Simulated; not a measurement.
# KBiF6: Bi-209 NMR of the central transition

Cell: a Materials Project structure (computed, not necessarily an observed phase).

Space group Ia-3 (No. 206); a = 10.2922 Å.

```csv
site,Wyckoff,site symmetry,x,y,z
K,8b,.-3.,0.2500,0.2500,0.2500
Bi,8a,.-3.,0.0000,0.0000,0.0000
F,48e,1,0.1500,0.9404,0.1119
```

One atom of each set is listed; the run and its k-mesh use a cell of 32 atoms with edges of 8.91, 8.91, 8.91 Å.

Method: Kohn–Sham DFT, r2SCAN, plane waves and PAW, scalar-relativistic, 500 eV cutoff, Γ-centred 4×4×4 k-points, Fermi–Dirac smearing 0.02 eV.

Bi-209 has I = 9/2 and Q = -516.0 mb (Pyykkö 2018); at 28.2 T its Larmor frequency is ν₀ = 196.3 MHz (from the bare nuclear moment; shielding lowers the observed one by a per cent or two). Only the quadrupole interaction is simulated: positions count from each site's isotropic chemical shift, and J coupling is left out, as are shift anisotropy and dipolar coupling, which fast spinning averages.

(1) What does the Bi-209 spectrum (fast magic-angle spinning) show for each site?

## Answers

(1) 

| site | first shell | C_Q (MHz) | η | P_Q (MHz) | δ_QIS (ppm) | breadth (kHz) |
| --- | --- | --- | --- | --- | --- | --- |
| Bi | 6 F at 2.02 Å | 51.1 | 0.00 | 51.1 | -94.0 | 39.5 |

δ_QIS = −(ν_Q²/30ν₀²)[I(I+1) − 3/4](1 + η²/3) × 10⁶ ppm with ν_Q = 3|C_Q|/[2I(2I−1)]; it falls as 1/B₀² in ppm, and the breadth as 1/B₀ in kHz.

The broadest static pattern spans 96 kHz. The table holds for spinning faster than that; slower spinning leaves sidebands.

An axis of threefold or higher order runs through Bi, so V_zz lies along it and η is zero.

The largest force is 0.4 eV/Å, so the atoms aren't at the calculated equilibrium and relaxing them would move these values. Spin–orbit coupling is left out, which by the program's warning shifts gradients at and beside heavy atoms such as Bi by some per cent, and by up to a factor of two. Newer work puts Q(²⁰⁹Bi) near −420 mb, which would lower these couplings by about a fifth.

The run behind this (32 atoms in its input) took 2.1 min of wall time on one thread of Arm Neoverse V2. Command: `dft run input.yaml --threads 1 --pin off --max-ram 3072MiB --backend cpu --events-out ev --progress --plain --runs-dir out`. The host was shared with other jobs. The program was a development build.
